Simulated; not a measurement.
**Debugging a calculation of Ga2Cu**

Someone meant to compute Ga2Cu with PBE, plane waves and PAW and wrote this input.

```yaml
crystal:
  lattice:
    - [2.83, 0.0, 0.0]
    - [0.0, 2.83, 0.0]
    - [0.0, 0.0, 5.839]
  atoms:
    - { symbol: Ga, position: [0.5, 0.5, 0.295], spin: 2.0 }
    - { symbol: Ga, position: [0.5, 0.5, 0.705] }
    - { symbol: Cu, position: [0.0, 0.0, 0.0] }
basis:
  ecutwfc: 420
kpoints:
  mp_grid: { grid: [14, 14, 8] }
hamiltonian:
  xc: pbe
scf:
  occupations: { method: gaussian, width: 0.1 }
output:
  forces: true
  stress: true
  eigenvalues: true
  populations: true
magnetization:
  spin_polarized: false
```

From the log:

```text
Error: inconsistent input (magnetization.spin_polarized): false but per-atom `spin:`, `per_species`, `initial_magnetization`, `magnetic_field`, or `spin_locking` is set
```

Question: Which fault does the input hold?
A. A cutoff far under the potentials' need
B. An atom listed twice
C. Starting moments without spin polarisation
D. A charge on a gapped cell under fixed occupations
E. No spin polarisation on a magnet

Answer: C. Moments need two spin channels. The cure is the moments removed, as this run is meant to be without spin (a magnetic crystal would need spin polarisation switched on instead).

Fix:

```diff
 crystal:
   atoms:
-    - { symbol: Ga, position: [0.5, 0.5, 0.295], spin: 2.0 }
+    - { symbol: Ga, position: [0.5, 0.5, 0.295] }
-magnetization:
-  spin_polarized: false
```

The mended run converges, with no gap, a largest force of 0.982 eV/Å.